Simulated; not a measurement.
## NbB2: experiment and calculation

**What was measured.**

From “Evidence of unconventional superconductivity in the Ni-doped NbB2 system”, 2018, arxiv:1810.09976, for a powder of NbB2: lattice constant a 3.1125 ± 0.0005 Å; lattice constant c 3.2653 ± 0.0004 Å.

The runs below are set against these values where they give the same quantity.

Method: DFT PBEsol, scalar-relativistic, plane waves, PAW.

Cutoff 420 eV; k points 18×18×12 on the computed 3-atom cell (Γ-centred); Gaussian smearing, width 0.10 eV; no spin polarisation.

Relaxed structure, symmetry kept:

```
Nb B
1.0
     3.09679    0.00000    0.00000
    -1.54840    2.68190    0.00000
     0.00000    0.00000    3.28621
Nb B
1 2
Cartesian
  0.0000 0.0000 0.0000
  0.0000 1.7879 1.6431
  1.5484 0.8940 1.6431
```

```
Space group                                                       : P6/mmm (No. 191)
Volume per atom                                                   : 9.10 Å³
Formation energy from the elements' standard states (uncorrected) : -0.788 eV/atom
Kohn–Sham band gap                                                : none (metal)
Density of states at the Fermi level                              : 1.01 states/eV per cell
Löwdin character within 0.5 eV of the Fermi level                 : Nb 4d 72 %, B 2p 24 %
Bulk modulus                                                      : 301 GPa
Its pressure derivative                                           : 4.0
Bader charges (e)                                                 : Nb (1 in the cell) 1.29, B (2 in the cell) -0.65
```

A measured lattice constant a of NbB2 is 3.1125 Å (powder; the paper above); the calculated 3.097 Å misses it by -0.5 %. 3 values of this kind are on record (3.1024 to 3.1125 Å); this one was drawn at random among those near their median, those with a stated uncertainty first. A measured lattice constant c of NbB2 is 3.2653 Å (powder; the paper above); the calculated 3.286 Å misses it by +0.6 %. 2 values of this kind are on record (3.2653 to 3.267 Å); this one was drawn at random, those with a stated uncertainty first. 1 more, off the median of the measured values, is set aside. The calculation is for 0 K without zero-point motion.

Time and hardware: 8 of the runs behind this took 0.59 to 41 s of wall time each (median 21 s), on 1 to 8 threads of Arm Neoverse V1 or Arm Neoverse V2 (where recorded). For example: PBEsol fixed-volume relaxation (4 runs), 21 to 22 s each on one thread; PBEsol cell relaxation, 22 s on one thread; PBEsol single point, 41 s on one thread. Launch command of the longest: `dft run input.yaml --threads 1 --pin off --max-ram 2560MiB --backend cpu --events-out ev --progress --plain --runs-dir out`. This isn't a like-for-like benchmark. Some hosts were shared with other jobs. The program was a development build.
